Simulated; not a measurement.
**SnSeS under changes of volume**

One of the cells (25.975 Å³/atom); the others are scaled copies at fixed shape and fractional positions:

```
Sn Se S
1.0
     3.76020    0.00000    0.00000
    -1.88010    3.25643    0.00000
     0.00000    0.00000    6.36403
Sn Se S
1 1 1
Direct
  0.33333 0.66667 0.00765
  0.00000 0.00000 0.75771
  0.66667 0.33333 0.23464
```

The cell comes from a database or a generator and needn't be the stable form of this composition.

```yaml
Program: an electronic-structure code
Functional: LDA
Potentials_or_basis: built-in PAW
Cutoff: "420 eV (not typed: the program's choice for these potentials)"
k_mesh: 8 × 8 × 4
Occupations: fermi-dirac, width 0.05 eV
Spin: no spin polarisation
```

```csv
volume (Å³/atom),energy over the lowest point (meV/atom),pressure (GPa),gap on the mesh (eV),largest force (eV/Å)
24.417,4.20,2.1,0.95,0.556
24.936,0.00,0.5,0.92,0.324
25.456,?,?,?,?
25.975,6.27,-2.3,0.85,0.083
26.495,15.67,-3.5,0.81,0.262
27.015,28.63,-4.5,0.78,0.427
27.534,44.73,-5.4,0.75,0.577
```

Task: What does the run at 25.456 Å³/atom give?

Result: Energy over the lowest point 0.88 meV/atom; pressure -1.0 GPa; gap on the mesh 0.88 eV; largest force 0.125 eV/Å.

Worked out: A Birch-Murnaghan fit of order 3 (a polynomial in V^(-2/3)) to the other rows has its minimum at 25.10 Å³/atom with B0 = V·E''(V) = 73 GPa and B' = 4.7 at fixed shape and positions, which overstates the stiffness. It gives 0.88 meV/atom at 25.456 Å³/atom, against the run's 0.88, and -dE/dV = -1.0 GPa, against -1.0. A straight line through the other rows of the gap, of slope -1.7 eV per unit of ln V, gives 0.88 eV, against the run's 0.88.

Energies are extrapolated to zero smearing.

Caveats: spin-orbit coupling is left out, which moves the levels of the heavy elements; the PAW data sets come from PBE, with cores solved anew for the run's functional, which leaves a small shift of forces and pressure.

A mesh can miss the band edges.

Cost: 7 timed runs behind this (LDA single point; inputs of 3 atoms) took 3.3 to 5.1 s of wall time each (median 3.4 s), on one thread of Intel Xeon at 2.3 GHz. Launch command: `dft run input.yaml --threads 1 --pin off --max-ram 3584MiB --backend cpu --events-out ev --progress --plain --runs-dir out`. The hosts were shared, and the program was a development build.
